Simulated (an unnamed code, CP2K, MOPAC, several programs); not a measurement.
Energy against volume for Sr₂NCl (started from an entry of an open crystallographic database), at fixed shape and fractional coordinates, computed by several methods (PBE and r2SCAN, where shown, with plane waves in the unnamed code); the cell shown is that of r2SCAN. With free coordinates or axes held, a curve is too stiff, and on another method's shape its minimum isn't the method's own volume. Space group R-3m (No. 166), trigonal; a = 3.889 Å, c = 21.102 Å in the conventional setting, 23.03 Å³ an atom. Sr is surrounded by 3 N at 2.61 Å and 3 Cl at 3.13 Å; N is surrounded by 6 Sr at 2.61 Å; Cl is surrounded by 6 Sr at 3.13 Å. No spin polarisation and no zero-point or thermal motion. Energies count from each curve's lowest point; fits are third-order Birch-Murnaghan.

```
CELL_PARAMETERS angstrom
1.94426 1.12252 7.03393
-1.94426 1.12252 7.03393
0.00000 -2.24503 7.03393
ATOMIC_POSITIONS crystal
Sr 0.23020 0.23020 0.23020
Sr 0.76980 0.76980 0.76980
N 0.50000 0.50000 0.50000
Cl 0.00000 0.00000 0.00000
```

light PBE (260 eV, its own mesh), on the shape of the cell shown:
```csv
V (Å³/atom),E (meV/atom)
21.185,45.90
22.106,15.58
23.027,0.00
23.948,0.98
24.869,13.68
25.790,30.92
```
The points scatter about a smooth fit, as a low cutoff and a light mesh can make them, so no fit is quoted.

PBE/SZV (CP2K), on the shape of the cell shown:

| V (Å³/atom) | E (meV/atom) |
| --- | --- |
| 20.264 | 761.42 |
| 21.645 | 479.43 |
| 23.027 | 269.71 |
| 24.409 | 114.51 |
| 25.790 | 0.00 |

This method gives a far smaller gap than DFT in a full basis, or none.
The lowest point is an end point, so the minimum isn't bracketed.

Task: PBE/DZVP (CP2K), on the shape of the cell shown, gives

| V (Å³/atom) | E (meV/atom) |
| --- | --- |
| 20.264 | 103.58 |
| 21.645 | 30.55 |
| 23.027 | 0.00 |
| 24.409 | 0.32 |
| 25.790 | 23.12 |

What equilibrium volume and bulk modulus follow?

Result: V₀ = 23.68 Å³ an atom and B₀ = 52 GPa.

PM7 (MOPAC), on the shape of the cell shown, as a cluster of 108 atoms at the zone centre:

| V (Å³/atom) | E (meV/atom) |
| --- | --- |
| 20.264 | 19.04 |
| 21.645 | 0.00 |
| 23.027 | 37.91 |
| 24.409 | 124.50 |
| 25.790 | 234.87 |

The points scatter about a smooth fit, so no fit is quoted.

Task: PBE, on the shape of its own relaxed cell, gives

| V (Å³/atom) | E (meV/atom) |
| --- | --- |
| 22.056 | 15.70 |
| 22.760 | 3.78 |
| 23.464 | 0.00 |
| 24.168 | 3.12 |
| 24.872 | 12.14 |

What equilibrium volume and bulk modulus follow?

Result: V₀ = 23.48 Å³ an atom and B₀ = 52 GPa.

Spin-orbit coupling is left out.

Wall time of the runs: PBE single point in the unnamed code (11 runs, 4 atoms), 0.61 to 2.3 s each on 2 threads. They ran on Arm Neoverse V1. Each time covers all that its run computed. The hosts were shared, so the times are rough. The unnamed code was a development build.
